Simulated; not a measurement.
**Several inputs for TiP2S6**

Cell: a structure deposited in the COD, taken as it stands.

```xyz
18
Lattice="0.0000 5.4210 10.7675 3.7200 0.0000 10.7675 3.7200 5.4210 0.0000" Properties=species:S:1:pos:R:3 pbc="T T T"
Ti    3.7200    5.4210    8.6118
Ti    5.5800    8.1315   13.9956
P     4.7192    8.8221   17.4283
P     6.4408    7.4409   17.4283
P     2.8592    4.7304   12.0445
P     4.5808    6.1116   12.0445
S     5.5339    5.2681    6.9687
S     1.9061    5.5739    6.9687
S     3.6739    2.8634   12.3525
S     3.7661    7.9786   12.3525
S     3.8227    8.3939   15.6882
S     7.3373    7.8691   15.6882
S     1.9627    5.1586   10.3045
S     5.4773    5.6834   10.3045
S     3.8309    7.8366    8.3427
S     3.6091    3.0054    8.3427
S     5.6909    5.7159   13.7264
S     1.7491    5.1261   13.7264
```

Sites (sets of like atoms) are named by element and the number of their first atom in this list.

Reference run. Level of theory: DFT, PBE, plane waves and PAW, scalar-relativistic, collinear spin, 420 eV cutoff, Γ-centred 5×5×5 k-points, Fermi–Dirac smearing 0.02 eV. Start moments as typed (μB): 2 on each Ti, none on the rest.

It gives V_zz (10²¹ V/m²) S15 16.97 (η 0.31), Ti -2.16 (η 0.02), P -0.81 (η 0.72), among others. Each of these runs changes the input as listed (caps on SCF iterations aside):

A. hamiltonian.dispersion: not typed → d3bjatm; scf.occupations.method: fermi_dirac → gaussian; scf.occupations.width: 0.02 → 0.1
B. hamiltonian.pseudopotentials: {kind: paw} → {kind: paw, source: dft}; total_charge: not typed → -1; kpoints.mp_grid.grid: [5, 5, 5] → [6, 6, 6]
C. scf.n_extra_bands: not typed → 16; scf.convergence.dr2_threshold: not typed → 1e-06; accuracy: not typed → medium

Q: How does each run end, and how far do the gradients move?

A: 

```tsv
run	S15 V_zz (η)	Ti V_zz (η)	P V_zz (η)	largest change of a gradient tensor, all atoms	note
A	16.97 (0.31)	-2.16 (0.02)	-0.81 (0.72)	0.00	converged
B	17.68 (0.28)	-3.60 (0.72)	-1.00 (0.64)	2.54	converged; another set of PAW files; cutoff taken 740 eV; cell charge -1 on a uniform background; no gap left; absolute moment 0.0 → 1.2 μB
C	16.97 (0.31)	-2.16 (0.02)	-0.81 (0.72)	0.00	converged
```

Run B moves them most, on Ti (V_zz from -2.16 to -3.60).

Run B changes hamiltonian.pseudopotentials, total_charge, kpoints.mp_grid.grid together, so the table can't tell their shares apart.

On the reference run: The largest force is 1.1 eV/Å, so the atoms aren't at the calculated equilibrium and relaxing them would move these values. The start moments die out, and the run ends without spin.

Cost: 4 timed runs behind this (inputs of 18 atoms) took 67 s to 4.8 min of wall time each, on 4 threads of Intel Xeon Platinum 8488C (Sapphire Rapids). Launch command: `dft run input.yaml --threads 4 --pin off --max-ram 8192MiB --backend cpu --events-out ev --progress --plain --runs-dir out`. The hosts were shared, so the times are rough. The program was a development build.
